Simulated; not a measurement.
Set up this calculation, as the native input.

```
Task                : band structure
Functional          : PBEsol
Potentials or basis : all-electron LAPW, scalar-relativistic
Cutoff              : 251 eV (chosen from the basis error)
Basis error allowed : 0.001 eV/atom
k mesh              : 6 × 6 × 6
Occupations         : fermi-dirac, width 0.05 eV
Spin                : no spin polarisation
```

SbAs:

```xyz
2
Lattice="2.0327 1.1736 3.7166 -2.0327 1.1736 3.7166 0.0000 -2.3472 3.7166" Properties=species:S:1:pos:R:3 pbc="T T T"
Sb    0.0000    0.0000    8.5954
As    0.0000    0.0000    2.5544
```

The cell is a database's computed one.

These files were run (other wordings do the same):

input.yaml

```yaml
crystal:
  lattice:
    - [2.0327141219, 1.1735880455, 3.7165943]
    - [-2.0327141219, 1.1735880455, 3.7165943]
    - [0.0, -2.3471760909, 3.7165943]
  atoms:
    - { symbol: Sb, position: [0.77090159, 0.77090159, 0.77090159] }
    - { symbol: As, position: [0.22910041, 0.22910041, 0.22910041] }
kpoints:
  mp_grid: { grid: [6, 6, 6] }
  band_path:
    path:
      - [0.0, 0.0, 0.0]
      - [0.5, 0.0, 0.0]
      - [0.5, 0.2331403558, -0.2331403558]
    npoints: 6
scf:
  occupations: { method: fermi_dirac, width: 0.05 }
hamiltonian:
  xc: pbesol
  pseudopotentials: { kind: all_electron, lapw: { basis_error: 0.001 } }
output:
  forces: true
  stress: true
  eigenvalues: true
```

Potentials or basis: all-electron LAPW, scalar-relativistic.

Launch:

```console
$ dft run input.yaml --threads 1 --pin off --max-ram 3072MiB --backend cpu --events-out ev --progress --plain --runs-dir out
```

It gave:

The pressure is -1.8 GPa, the largest force is 0.048 eV/Å and the band gap along the path is none (metal or under the smearing width).

Caveat: the k mesh is thin for a metal, which can move the energy by tens of meV per atom; spin-orbit coupling is left out, which moves the levels of the heavy elements.

Run time: 52 s on 1 thread of AMD EPYC (Zen 3), on a shared host, peak memory 0.31 GiB.
